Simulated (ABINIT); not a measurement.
**HgF2: single point with PBEsol**

Crystal: HgF2.

```xyz
3
Lattice="0.0000 2.7700 2.7700 2.7700 0.0000 2.7700 2.7700 2.7700 0.0000" Properties=species:S:1:pos:R:3 pbc="T T T"
Hg    0.0065   -0.0483   -0.0473
F     4.1433    4.1625    4.1658
F     1.3875    1.3830    1.4226
```

The cell isn't the ideal one: atoms moved at random, drawn with an rms of 0.05 Å.

```
Program             : ABINIT 10.8.3 (patched build)
Task                : single point
Functional          : PBEsol
Potentials or basis : PseudoDojo NC SR PBEsol v0.4.1 standard
Cutoff              : 1143 eV
k mesh              : 8 × 8 × 8
Occupations         : fermi-dirac, width 0.05 eV
Spin                : no spin polarisation
```

```
Pressure                                              : 0.0 GPa
Largest force                                         : 0.355 eV/Å
Band gap on the k mesh                                : 0.77 eV, direct
Valence electrons inside the program's atomic spheres : Hg 16.50; F 6.97
```

Forces on the atoms (eV/Å):
```
Hg  -0.054  0.205  0.284
F    0.019 -0.112 -0.085
F    0.035 -0.093 -0.199
```

Stress tensor (GPa, compression positive):
```
 0.06 -0.07 -0.06
-0.07 -0.03  0.25
-0.06  0.25 -0.11
```

Levels at points of the mesh, in eV from the valence-band top:
| k point | band 14 | band 15 | band 16 | band 17 | band 18 | band 19 | band 20 | band 21 |
| --- | --- | --- | --- | --- | --- | --- | --- | --- |
| (0.00, 0.00, 0.00) | -1.50 | -0.06 | -0.04 | 0.00 | 0.77 | 11.64 | 11.66 | 11.70 |
| (0.50, 0.00, 0.00) | -2.35 | -2.23 | -0.16 | -0.11 | 4.52 | 8.10 | 13.11 | 13.30 |
| (0.00, 0.50, 0.00) | -2.30 | -2.26 | -0.16 | -0.13 | 4.56 | 8.10 | 13.18 | 13.27 |
| (0.50, 0.50, 0.00) | -2.63 | -1.10 | -0.29 | -0.22 | 5.14 | 8.51 | 11.47 | 12.90 |
| (0.00, 0.00, 0.50) | -2.31 | -2.21 | -0.14 | -0.10 | 4.50 | 8.07 | 13.13 | 13.31 |
| (0.50, 0.00, 0.50) | -2.61 | -1.11 | -0.27 | -0.24 | 5.14 | 8.51 | 11.46 | 12.90 |
| (0.00, 0.50, 0.50) | -2.58 | -1.12 | -0.26 | -0.24 | 5.14 | 8.52 | 11.44 | 12.92 |
| (0.50, 0.50, 0.50) | -2.32 | -2.23 | -0.14 | -0.10 | 4.49 | 8.08 | 13.13 | 13.29 |

Run time: 3.4 min on 4 MPI ranks on Intel(R) Xeon(R) Platinum 8488C (Sapphire Rapids), with other jobs on the host, peak memory 0.6 GiB a rank.

Caveat: spin-orbit coupling is left out, which moves the levels of the heavy elements.
